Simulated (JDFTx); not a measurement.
Crystal: InP.

```xyz
4
Lattice="4.1681 0.0000 0.0000 -2.0841 3.6097 0.0000 0.0000 0.0000 6.8400" Properties=species:S:1:pos:R:3 pbc="T T T"
In    0.0000    2.4065    0.0013
In    2.0841    1.2032    3.4213
P     0.0000    2.4065    2.5637
P     2.0841    1.2032    5.9837
```

Measurements of this composition are mostly on another form, of space group No. 216.

Program: JDFTx 1.7.0 (patched build). Alike in all runs: task single point; no spin polarisation; cell as given; cutoff (eV) 952; smearing fermi-dirac 0.05 eV.

Problem. Order these runs on this cell by their pressure, lowest first.
A. level PBEsol; potentials or basis PseudoDojo-SR-PBEsol-0.4.1-standard; k mesh 7 × 7 × 4
B. level PBE; potentials or basis PseudoDojo-SR-PBE-0.5-standard; k mesh 5 × 5 × 3
C. level BLYP; potentials or basis PseudoDojo-SR-PBE-0.5-standard; k mesh 7 × 7 × 4

Solution. A (-0.8 GPa), B (1.8 GPa), C (5.2 GPa).

Caveats: the potentials were made for another functional, which shifts forces and pressure (some runs).

Wall-clock times with 4 atoms in the input: PBE single point, 2.5 min; BLYP single point, 5.7 min; PBEsol single point, 5.9 min. They ran on one thread of Arm Neoverse V1. Launch command: `jdftx -c 1 -i InP.in -o InP.out`. Each time covers all that its run computed. The hosts were shared with other jobs.
